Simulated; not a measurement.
**Review of an SCF result for MgCr2O4**

The cell (14 atoms) is MgCr2O4 as a measured crystal structure (space group Fd-3m). Source: COD entry 9006187, which need not be the ambient phase.

All numbers below come from an electronic-structure code, DFT, PBE, PAW, plane waves, scalar-relativistic.

```yaml
crystal:
  lattice:
    - [0.0, 4.16695, 4.16695]
    - [4.16695, 0.0, 4.16695]
    - [4.16695, 4.16695, 0.0]
  atoms:
    - { symbol: Mg, position: [0.75, 0.75, 0.75] }
    - { symbol: Mg, position: [0.5, 0.5, 0.5] }
    - { symbol: Cr, position: [0.125, 0.125, 0.125], spin: 3.0 }
    - { symbol: Cr, position: [0.625, 0.125, 0.125], spin: -3.0 }
    - { symbol: Cr, position: [0.125, 0.125, 0.625], spin: 3.0 }
    - { symbol: Cr, position: [0.125, 0.625, 0.125], spin: -3.0 }
    - { symbol: O, position: [0.8864, 0.8864, 0.8864] }
    - { symbol: O, position: [0.9092, 0.3636, 0.3636] }
    - { symbol: O, position: [0.8864, 0.8864, 0.3408] }
    - { symbol: O, position: [0.3636, 0.9092, 0.3636] }
    - { symbol: O, position: [0.3408, 0.8864, 0.8864] }
    - { symbol: O, position: [0.3636, 0.3636, 0.3636] }
    - { symbol: O, position: [0.8864, 0.3408, 0.8864] }
    - { symbol: O, position: [0.3636, 0.3636, 0.9092] }
magnetization:
  spin_polarized: true
hamiltonian:
  xc: pbe
  pseudopotentials: { kind: paw }
basis:
  ecutwfc: 420
kpoints:
  mp_grid: { grid: [3, 3, 3] }
scf:
  occupations: { method: fermi_dirac, width: 0.05 }
  lower_state_search: "off"
output:
  forces: true
  stress: true
  write_density: true
  write_potential: true
  elf: true
  volumetric_format: npy
```

The run was started with:
```sh
dft run input.yaml --threads 4 --pin off --max-ram 9216MiB --backend cpu --events-out ev --progress --plain --runs-dir out
```

It took 8.3 s on 4 threads of AMD EPYC 7R43 64-Core Processor (Zen 3), on a shared host, peak memory 0.71 GiB.

The end of the output:

```
SCF converged after 12 iterations
Magnetization: -0.0000 μB (62.0000 up, 62.0000 down)
Absolute magnetization: 11.8752 μB (∫|ρ↑−ρ↓|, with the PAW one-centre terms)
Spin contamination: 5.7897 ħ² per cell (⟨S²⟩ above its minimum at these occupations)
Per-site moments (μB) at R_I (Å): [(1.7910e-8, 0.8121), (1.7910e-8, 0.8121), (2.3331, 0.8221), (-2.3331, 0.8221), (2.3331, 0.8221), (-2.3331, 0.8221), (-0.0077, 0.8121), (0.0077, 0.8121), (-0.0077, 0.8121), (0.0077, 0.8121), (0.0077, 0.8121), (-0.0077, 0.8121), (0.0077, 0.8121), (-0.0077, 0.8121)]
Free energy (F): -21909.363245 eV
Harris-Foulkes:  -21909.363245 eV  (|F-HF|=5.86e-8)
Internal energy: -21909.363245 eV  (E = F + TS)
E sigma→0 (E₀):  -21909.363245 eV
Entropy (-TS):   -0.000000 eV (-0.000 meV/atom)
Fermi energy:    11.796658 eV
--- Forces (eV/Å), atoms counted from 1 ---
  atom   1  Mg     0.00000000    -0.00000000    -0.00008636
  atom   2  Mg     0.00000000     0.00000000     0.00008636
  atom   3  Cr     0.00000000     0.00000000     0.00000000
  atom   4  Cr     0.00000000     0.00000000     0.00000000
  atom   5  Cr     0.00000000     0.00000000     0.00000000
  atom   6  Cr     0.00000000     0.00000000     0.00000000
  atom   7  O     -0.08722788    -0.08722788    -0.20926799
  atom   8  O      0.08722297    -0.08722297    -0.20925283
  atom   9  O      0.08722788     0.08722788    -0.20926799
  atom  10  O     -0.08722297     0.08722297    -0.20925283
  atom  11  O     -0.08722297     0.08722297     0.20925283
  atom  12  O      0.08722788     0.08722788     0.20926799
  atom  13  O      0.08722297    -0.08722297     0.20925283
  atom  14  O     -0.08722788    -0.08722788     0.20926799
--- Stress (GPa, compression-positive) ---
        4.367501       0.000218      -0.000000
        0.000218       4.367501       0.000000
       -0.000000       0.000000       3.785523
  P = ⅓ Tr σ = 4.1735 GPa (41.735 kbar)
```

A semilocal functional without U tends to delocalise d and f electrons, and can give a metal where the real compound is an insulator. Gaps of semilocal functionals run low against measured ones.

Site moments are taken inside atomic spheres and don't add up to the total.

Q: Would you trust this as the ground state? If a lower solution is known, describe it.

A: No lower state turned up: it is the lowest of 4 states reached by 14 converged runs, and the next lies 4.5 meV/atom higher (ferrimagnetic, site moments Cr3 -2.37, Cr4 -2.37, Cr5 -2.37, Cr6 2.29 μB, total -6.00 μB per cell, a gap of 1.57 eV on the k-mesh). That doesn't prove a ground state. States within about 5 meV/atom are too close for this mesh, smearing and search to settle their order. Orders that need a larger cell or non-collinear spins weren't tried. Sign patterns typed on Cr3 Cr4 Cr5 Cr6: ++++, +---, +-+-, +--+, 000+; other orders that fit weren't typed.
